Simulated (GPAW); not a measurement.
## ZrO2: optical spectrum by the Bethe-Salpeter equation with LDA+U

The system is ZrO2.

```
CELL_PARAMETERS angstrom
0.00000 2.54507 2.54507
2.54507 0.00000 2.54507
2.54507 2.54507 0.00000
ATOMIC_POSITIONS crystal
Zr 0.00000 0.00000 0.00000
O 0.75000 0.75000 0.75000
O 0.25000 0.25000 0.25000
```

Measurements of this composition are mostly on another form, of space group No. 14.

```
Program             : GPAW 26.7.0
Task                : optical spectrum by the Bethe-Salpeter equation
Functional          : LDA
Potentials or basis : the program's PAW data sets (release 1.2.1) made for this functional
Cutoff              : 600 eV
Basis               : pw
k mesh              : 7 × 7 × 7
Occupations         : fermi-dirac, width 0.001 eV
Spin                : no spin polarisation
Hubbard terms       : Zr d U = 1 eV
Valence bands       : 3
Conduction bands    : 2
Integrate gamma     : sphere
Bse mode            : BSE
Direction           : 0
Response ecut       : 30 eV
Maxiter             : 150
Response k mesh     : 6 × 6 × 6
Scissors            : 1.74 eV
Scissors from       : G0W0 less DFT direct gap, same cell and functional
Eta                 : 0.1 eV
Response bands      : 72
```

```json
{"Band gap on the k mesh, mean-field level": "3.65 eV, indirect (least direct gap 4.09 eV)", "Exciton binding energy": "0.38 eV"}
```

Lowest exciton energies (eV): 5.20, 5.20, 5.26, 5.45, 5.45, 5.45, 5.46, 5.46

Run time: 14 min on 1 thread of Arm Neoverse V1, with other jobs on the host, peak memory 0.4 GiB.

Caveat: the band lists can cut through equal levels, which moves peak heights; the k mesh is coarse; on so coarse a mesh excitons come out too strongly bound; on this mesh the treatment of q = 0 moves the result by about a tenth of an eV; the long-wavelength limit can be off by several per cent where d states take part; response on these states lacks terms of the Hamiltonian; the static dielectric constant lacks the antiresonant part and is too small; spectra need much finer meshes, so this one isn't converged. A k mesh can miss the band edges.
